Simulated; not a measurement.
## ZnNi3C: the effect of fixed moment

Crystal: ZnNi3C.

```
Zn Ni C
1.0
     3.76625    0.00000    0.00000
     0.00000    3.76625    0.00000
     0.00000    0.00000    3.76625
Zn Ni C
1 3 1
Direct
  0.00000 0.00000 0.00000
  0.50000 0.00000 0.50000
  0.50000 0.50000 0.00000
  0.00000 0.50000 0.50000
  0.50000 0.50000 0.50000
```

The cell comes from a database or a generator and needn't be the stable form of this composition.

Alike in all runs:

```yaml
Program: an electronic-structure code
Task: single point
Functional: PBE
Potentials_or_basis: built-in PAW
Cutoff: "420 eV (not typed: the program's choice for these potentials)"
k_mesh: 6 × 6 × 6
Occupations: fermi-dirac, width 0.05 eV
```

Q: One run gave: energy over the lowest run 34.2 meV/atom; pressure 1.9 GPa. Which fixed moment did it use?
A. 0
B. 4.5
C. 1.5
D. 3.8
E. 3

A: C.

```tsv
fixed moment	spin	starting moments	energy over the lowest run (meV/atom)	pressure (GPa)
0	collinear spin, program default start	-	0.0	0.8
0.8	collinear spin, ferromagnetic start	[0.0, 0.2666666667, 0.2666666667, 0.2666666667, 0.0] μB	7.2	1.1
1.5	collinear spin, ferromagnetic start	[0.0, 0.5, 0.5, 0.5, 0.0] μB	34.2	1.9
2.2	collinear spin, ferromagnetic start	[0.0, 0.7333333333, 0.7333333333, 0.7333333333, 0.0] μB	91.8	3.6
3	collinear spin, ferromagnetic start	[0.0, 1.0, 1.0, 1.0, 0.0] μB	212.2	7.2
3.8	collinear spin, ferromagnetic start	[0.0, 1.2666666667, 1.2666666667, 1.2666666667, 0.0] μB	411.4	11.8
4.5	collinear spin, ferromagnetic start	[0.0, 1.5, 1.5, 1.5, 0.0] μB	622.6	16.3
6	collinear spin, ferromagnetic start	[0.0, 2.0, 2.0, 2.0, 0.0] μB	1242.6	27.0
```

Caveats: the total moment is fixed, so each spin has its own Fermi level; the thresholds are loose for stress.

Time and hardware: 8 timed runs behind this (PBE single point; inputs of 5 atoms) needed 2.5 to 6.5 s of wall time each (median 5.2 s), on 2 threads of Arm Neoverse V1. Launch command: `dft run input.yaml --threads 2 --pin off --max-ram 5632MiB --backend cpu --events-out ev --progress --plain --runs-dir out`. The hosts were shared, so the times are rough. The program was a development build.
